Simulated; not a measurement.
**NbRu: the effect of functional**

The system is NbRu.

```
CELL_PARAMETERS angstrom
3.05884 0.00000 0.00000
0.00000 3.05884 0.00000
0.00000 0.00000 3.44629
ATOMIC_POSITIONS crystal
Ru 0.50000 0.50000 0.50000
Nb 0.00000 0.00000 0.00000
```

The cell isn't the ideal one: volume scaled by 1.06.

Alike in all runs:

- Program: an electronic-structure code
- Task: single point
- Potentials or basis: built-in PAW
- k mesh: 9 × 9 × 8
- Occupations: fermi-dirac, width 0.05 eV
- Spin: no spin polarisation

```tsv
functional	cutoff	pressure (GPa)
LDA	420 eV (not typed: the program's choice for these potentials)	-14.0
PBEsol	420 eV (not typed: the program's choice for these potentials)	-9.5
r2SCAN	500 eV (not typed: the program's choice for these potentials)	?
```

Q: What does the run with functional r2SCAN give?

A: Pressure -5.1 GPa.

Caveats: the PAW data sets come from PBE, with cores solved anew for the run's functional, which leaves a small shift of forces and pressure.

Wall-clock times with 2 atoms in the input: LDA single point, 1.6 s; PBEsol single point, 2.3 s; r2SCAN single point, 4.2 s. They ran on 2 threads of Intel Xeon at 2.7 GHz. Each time covers all that its run computed. The hosts were shared, so the times are rough. The program was a development build.
